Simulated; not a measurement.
# SiS2: properties at the relaxed cell

An exercise on one series of results from a longer session: the logs are not shown, and one member is left open.

Program: an electronic-structure code. Level of theory: DFT r2SCAN, scalar-relativistic, plane waves, PAW. These are calculated values, not measurements.

## The starting structure

Symmetry: I-42d, No. 122, tetragonal system. The conventional cell has a = 5.554 Å, b = 5.554 Å, c = 8.697 Å, α = 90.00°, β = 90.00°, γ = 90.00°. Around Si (site symmetry -4) lie 4 S at 2.14 Å. S (site symmetry 2) has 2 Si at 2.14 Å as nearest neighbours.

Coordinates:

```
CELL_PARAMETERS angstrom
-2.77696 2.77696 4.34831
2.77696 -2.77696 4.34831
2.77696 2.77696 -4.34831
ATOMIC_POSITIONS crystal
Si 0.00000 0.00000 0.00000
Si 0.75000 0.25000 0.50000
S 0.37500 0.34271 0.46771
S 0.65729 0.12500 0.03229
S 0.87500 0.90729 0.53229
S 0.09271 0.62500 0.96771
```

It is the result of an earlier relaxation at this level (volume 22.35 Å³/atom; gap on the mesh: 3.53 eV).

Set-up of the first run:

input.yaml reads:

```yaml
crystal:
  lattice:
    - [-2.7489057861, 2.7489057861, 4.3043878333]
    - [2.7489057861, -2.7489057861, 4.3043878333]
    - [2.7489057861, 2.7489057861, -4.3043878333]
  atoms:
    - { symbol: Si, position: [0.0, 0.0, 0.0] }
    - { symbol: Si, position: [0.75, 0.25, 0.5] }
    - { symbol: S, position: [0.375, 0.3427107279, 0.4677107279] }
    - { symbol: S, position: [0.6572892721, 0.125, 0.0322892721] }
    - { symbol: S, position: [0.875, 0.9072892721, 0.5322892721] }
    - { symbol: S, position: [0.0927107279, 0.625, 0.9677107279] }
basis:
  ecutwfc: 500
kpoints:
  mp_grid: { grid: [6, 6, 6] }
hamiltonian:
  xc: r2scan
scf:
  occupations: { method: gaussian, width: 0.02 }
output:
  forces: true
  stress: true
  eigenvalues: true
relax:
  adjacent_minimum: "off"
  f_tol: 0.01
  max_steps: 30
  cell: { stress_tol: 0.1, fix: [volume] }
```

Among the steps run: Point at V/V0 = 0.97; Volume × 1.03; Volume × 0.94; Point at V/V0 = 1.06.

One of the session's tables, all rows but one given; the rest of the session is left out.

It belongs to the step «Fit of the equation of state». 

| volume (Å³/atom) | energy above the lowest point (meV/atom) | pressure (GPa) | gap on the mesh (eV) |
| --- | --- | --- | --- |
| 21.013 | 7.9 | 2.00 | 3.22 |
| 21.684 | ? | ? | ? |
| 22.355 | 0.0 | -0.01 | 3.53 |
| 23.025 | 1.7 | -0.80 | 3.66 |
| 23.696 | 6.5 | -1.47 | 3.78 |

Q: Estimate the row for volume (Å³/atom) = 21.684 from the others.

Worked estimate for «energy above the lowest point (meV/atom)». A straight line through the neighbours (21.013, 7.9) and (22.355, 0.0) gives 7.9 + (0.0 − 7.9) × (21.684 − 21.013) / (22.355 − 21.013) = 4.0; a parabola fitted to 3 rows on both sides gives 2.1.

The run gave: energy above the lowest point (meV/atom): 1.9; pressure (GPa): 0.97; gap on the mesh (eV): 3.40. In «energy above the lowest point (meV/atom)» the line misses by +2.1 and the parabola by +0.2.

Wall time of the runs with 6 atoms in the input, where recorded: r2SCAN fixed-volume relaxation (4 runs), 41 to 66 s each; r2SCAN cell relaxation, 63 s. They ran on 2 threads of Arm Neoverse V1. Launch command: `dft run input.yaml --threads 2 --pin off --max-ram 5120MiB --backend cpu --events-out ev --progress --plain --runs-dir out`. This isn't a like-for-like benchmark. The hosts were shared, so the times are rough. The program was a development build.
